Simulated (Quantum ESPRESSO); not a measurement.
# BaS (Fm-3m) in Quantum ESPRESSO: a series of runs

One crystal, BaS, is run at these levels: PBE, HSE06, r2SCAN-X; tasks: single point.

Program: Quantum ESPRESSO 7.5. These are calculated values, not measurements. Logs are shortened: lines on timing, memory, paths and dates and some standing lists are left out, and cuts for length are marked.

**What was measured.**

A printed reference work, monograph, original work of 1988 reports, for a bulk crystal of BaS at 2 K: band gap 3.806 eV (indirect).

The runs below are set against these values where they give the same quantity.

## (1) The structure

It takes space group Fm-3m (No. 225, cubic). The conventional cell has a = 6.388 Å, b = 6.388 Å, c = 6.388 Å, α = 90.00°, β = 90.00°, γ = 90.00°. Ba (site symmetry m-3m) has 6 S at 3.19 Å as nearest neighbours. S (site symmetry m-3m) is surrounded by 6 Ba at 3.19 Å.

## (2) Single point, PBE

pw.in

```
&CONTROL
  calculation = 'scf'
  prefix = 'pwscf'
  outdir = './tmp'
  pseudo_dir = './pseudo'
  tprnfor = .true.
  tstress = .true.
  disk_io = 'nowf'
/
&SYSTEM
  ibrav = 0
  nat = 2
  ntyp = 2
  ecutwfc = 52
  nbnd = 14
  occupations = 'smearing'
  smearing = 'fd'
  degauss = 0.00367493
/
&ELECTRONS
  conv_thr = 4d-10
  electron_maxstep = 120
  mixing_beta = 0.5
/
ATOMIC_SPECIES
Ba   137.3270 Ba_ONCV_PBE-1.2.upf
S     32.0600 S_ONCV_PBE-1.2.upf
CELL_PARAMETERS angstrom
   0.0000000000    3.1937500000    3.1937500000
   3.1937500000    0.0000000000    3.1937500000
   3.1937500000    3.1937500000    0.0000000000
ATOMIC_POSITIONS crystal
Ba     0.0000000000    0.0000000000    0.0000000000
S      0.5000000000    0.5000000000    0.5000000000
K_POINTS automatic
6 6 6 0 0 0
```

Potentials or basis: SG15 PBE 1.2.

Launch:

```console
OMP_NUM_THREADS=1 mpirun -n 4 pw.x -nk 4 -in pw.in > pw.out
```

pw.out:

```text
This program is part of the open-source Quantum ESPRESSO suite
     for quantum simulation of materials; please cite
[... 6 lines left out ...]
     using ibrav=0 with symmetry is DISCOURAGED, use correct ibrav instead

     K-points division:     npool     =       4
     Subspace diagonalization in iterative solution of the eigenvalue problem:
     a serial algorithm will be used

     G-vector sticks info
     --------------------
     sticks:   dense  smooth     PW     G-vecs:    dense   smooth      PW
     Sum        1039    1039    313                22219    22219    3695

     Using Slab Decomposition

     bravais-lattice index     =            0
     lattice parameter (alat)  =       8.5352  a.u.
     unit-cell volume          =     439.6725 (a.u.)^3
     number of atoms/cell      =            2
     number of atomic types    =            2
     number of electrons       =        16.00
     number of Kohn-Sham states=           14
     kinetic-energy cutoff     =      52.0000  Ry
     charge density cutoff     =     208.0000  Ry
     scf convergence threshold =      4.0E-10
     mixing beta               =       0.5000
     number of iterations used =            8  plain     mixing
     Exchange-correlation= PBE
                           (   1   4   3   4   0   0   0)

     celldm(1)=   8.535221  celldm(2)=   0.000000  celldm(3)=   0.000000
     celldm(4)=   0.000000  celldm(5)=   0.000000  celldm(6)=   0.000000

     crystal axes: (cart. coord. in units of alat)
               a(1) = (   0.000000   0.707107   0.707107 )
               a(2) = (   0.707107   0.000000   0.707107 )
               a(3) = (   0.707107   0.707107   0.000000 )

     reciprocal axes: (cart. coord. in units 2 pi/alat)
               b(1) = ( -0.707107  0.707107  0.707107 )
               b(2) = (  0.707107 -0.707107  0.707107 )
               b(3) = (  0.707107  0.707107 -0.707107 )

     PseudoPot. # 1 for Ba read from file:
     Ba_ONCV_PBE-1.2.upf
     Pseudo is Norm-conserving, Zval = 10.0
     Generated using ONCVPSP code by D. R. Hamann
     Using radial grid of  602 points,  8 beta functions with:
                l(1) =   0
                l(2) =   0
                l(3) =   1
                l(4) =   1
                l(5) =   2
                l(6) =   2
                l(7) =   3
                l(8) =   3

     PseudoPot. # 2 for S  read from file:
     S_ONCV_PBE-1.2.upf
     Pseudo is Norm-conserving, Zval =  6.0
     Generated using ONCVPSP code by D. R. Hamann
     Using radial grid of  602 points,  4 beta functions with:
                l(1) =   0
                l(2) =   0
                l(3) =   1
                l(4) =   1

     atomic species   valence    mass     pseudopotential
     Ba               10.00   137.32700     Ba( 1.00)
     S                 6.00    32.06000     S ( 1.00)

     48 Sym. Ops., with inversion, found

   Cartesian axes

     site n.     atom                  positions (alat units)
         1        Ba     tau(   1) = (   0.0000000   0.0000000   0.0000000  )
         2        S      tau(   2) = (   0.7071068   0.7071068   0.7071068  )

     number of k points=    16  Fermi-Dirac smearing, width (Ry)=  0.0037
                       cart. coord. in units 2pi/alat
        k(    1) = (   0.0000000   0.0000000   0.0000000), wk =   0.0092593
        k(    2) = (   0.1178511   0.1178511  -0.1178511), wk =   0.0740741
        k(    3) = (   0.2357023   0.2357023  -0.2357023), wk =   0.0740741
        k(    4) = (  -0.3535534  -0.3535534   0.3535534), wk =   0.0370370
        k(    5) = (   0.2357023   0.0000000  -0.0000000), wk =   0.0555556
        k(    6) = (   0.3535534   0.1178511  -0.1178511), wk =   0.2222222
[... 8 lines left out ...]
        k(   15) = (  -0.1178511  -0.3535534   0.5892557), wk =   0.2222222
        k(   16) = (  -0.7071068   0.2357023   0.0000000), wk =   0.1111111

     Dense  grid:    22219 G-vectors     FFT dimensions: (  40,  40,  40)

     Initial potential from superposition of free atoms

     starting charge      15.5979, renormalised to      16.0000
     Starting wfcs are random

     Self-consistent Calculation

     iteration #  1     ecut=    52.00 Ry     beta= 0.50
     Davidson diagonalization with overlap
     ethr =  1.00E-02,  avg # of iterations =  8.4

     total energy              =     -72.16581528 Ry
     estimated scf accuracy    <       0.20035532 Ry
[... 50 lines left out ...]
     iteration #  9     ecut=    52.00 Ry     beta= 0.50
     Davidson diagonalization with overlap
     ethr =  1.44E-11,  avg # of iterations =  2.0

     End of self-consistent calculation

          k = 0.0000 0.0000 0.0000 (  2733 PWs)   bands (ev):

   -20.1853  -5.2522  -5.2522  -5.2522  -4.5394   5.7527   5.7527   5.7527
     9.4398   9.7288   9.7288   9.7288  10.6592  10.6592

          k = 0.1179 0.1179-0.1179 (  2770 PWs)   bands (ev):

   -20.1742  -5.7187  -5.2618  -5.2618  -4.0518   5.1340   5.4381   5.4381
     9.7265  10.1145  10.1145  10.3993  11.3871  11.3871

          k = 0.2357 0.2357-0.2357 (  2785 PWs)   bands (ev):

   -20.1517  -6.2218  -5.2807  -5.2807  -3.5030   4.2555   4.9451   4.9451
    10.2244  11.1562  11.1562  11.8591  13.0351  13.0351

          k =-0.3536-0.3536 0.3536 (  2788 PWs)   bands (ev):

   -20.1404  -6.4103  -5.2901  -5.2901  -3.2892   3.8987   4.7405   4.7405
    11.3174  11.3885  12.1629  12.1629  13.6390  13.6390

          k = 0.2357 0.0000-0.0000 (  2770 PWs)   bands (ev):

   -20.1706  -5.7072  -5.3008  -5.3008  -4.0329   4.7934   5.6536   5.6536
     9.0950  10.0962  10.6032  10.6032  10.8843  12.4883

          k = 0.3536 0.1179-0.1179 (  2790 PWs)   bands (ev):

   -20.1521  -6.0301  -5.3344  -5.3287  -3.7479   4.4443   5.2362   5.3565
     9.1213  11.1249  11.5064  11.6012  11.7884  13.8317

          k =-0.2357-0.4714 0.4714 (  2792 PWs)   bands (ev):
[... 6 lines left out ...]
   -20.1407  -6.2342  -5.4128  -5.2912  -3.4997   4.1824   4.7978   5.1608
    10.3731  11.2916  11.3652  12.1654  13.1517  14.5745

          k = 0.0000-0.2357 0.2357 (  2790 PWs)   bands (ev):

   -20.1593  -5.9919  -5.3565  -5.2570  -3.7335   4.5338   5.0066   5.5096
     9.7546  10.3598  10.6733  11.3432  12.2535  12.9000

          k = 0.4714 0.0000-0.0000 (  2798 PWs)   bands (ev):

   -20.1415  -5.8814  -5.3969  -5.3969  -4.0666   4.7021   5.6123   5.6123
     8.2762  11.0571  11.4355  12.4850  12.4850  14.3752

          k =-0.1179-0.5893 0.5893 (  2784 PWs)   bands (ev):
[... 6 lines left out ...]
   -20.1301  -6.0393  -5.6014  -5.3549  -3.7478   4.5532   5.0038   5.2886
     9.8361  11.1329  12.0283  12.1969  13.8068  14.1402

          k =-0.7071 0.0000 0.0000 (  2778 PWs)   bands (ev):

   -20.1272  -5.7385  -5.4444  -5.4444  -4.4518   5.3048   5.6471   5.6471
     7.9665  11.7997  11.8715  13.3541  13.3542  13.5057

          k =-0.2357-0.4714 0.7071 (  2781 PWs)   bands (ev):
[... 6 lines left out ...]
   -20.1301  -6.0526  -5.5217  -5.4250  -3.7437   4.5365   5.1189   5.1842
    10.2257  10.3333  12.4380  12.7632  13.1445  14.2843

          k =-0.7071 0.2357 0.0000 (  2786 PWs)   bands (ev):

   -20.1268  -5.7330  -5.6672  -5.5202  -4.0169   4.9095   5.2956   5.4249
     9.0114  11.2632  12.0223  12.7953  13.3722  14.0350

     the Fermi energy is     6.9727 ev

!    total energy              =     -72.22890407 Ry
     estimated scf accuracy    <          1.0E-11 Ry
     smearing contrib. (-TS)   =      -0.00000000 Ry
     internal energy E=F+TS    =     -72.22890407 Ry

     The total energy is F=E-TS. E is the sum of the following terms:
     one-electron contribution =      -7.26028890 Ry
     hartree contribution      =       9.53738804 Ry
     xc contribution           =     -12.01469478 Ry
     ewald contribution        =     -62.49130843 Ry

     convergence has been achieved in   9 iterations

     Forces acting on atoms (cartesian axes, Ry/au):

     atom    1 type  1   force =     0.00000000    0.00000000   -0.00000000
     atom    2 type  2   force =    -0.00000000   -0.00000000    0.00000000

     Total force =     0.000000     Total SCF correction =     0.000000

     Computing stress (Cartesian axis) and pressure

          total   stress  (Ry/bohr**3)                   (kbar)     P=        7.83
   0.00005323  -0.00000000  -0.00000000            7.83       -0.00       -0.00
  -0.00000000   0.00005323  -0.00000000           -0.00        7.83       -0.00
  -0.00000000  -0.00000000   0.00005323           -0.00       -0.00        7.83

=------------------------------------------------------------------------------=
   JOB DONE.
=------------------------------------------------------------------------------=
```

It took 4.5 s on 4 MPI ranks of Arm Neoverse V1, shared host; peak memory 0.24 GiB.

Results:

```yaml
Free_energy: -982.7243 eV
Pressure: 0.8 GPa
Band_gap_on_the_k_mesh: 2.21 eV, indirect (least direct gap 2.32 eV)
```

Levels at points of the mesh, in eV from the valence-band top:
```tsv
k point	band 4	band 5	band 6	band 7	band 8	band 9	band 10	band 11	band 12	band 13
(0.00, 0.00, 0.00)	-11.00	-10.29	0.00	0.00	0.00	3.69	3.98	3.98	3.98	4.91
(0.00, 0.00, -0.50)	-11.04	-9.04	-1.85	-1.01	-1.01	5.56	5.64	6.41	6.41	7.89
(0.00, -0.50, -0.50)	-11.20	-10.20	-0.45	-0.11	-0.11	2.21	6.05	6.12	7.60	7.60
```

Caveat: spin-orbit coupling is left out, which moves the levels of the heavy elements.

[end of part 1 of 3]
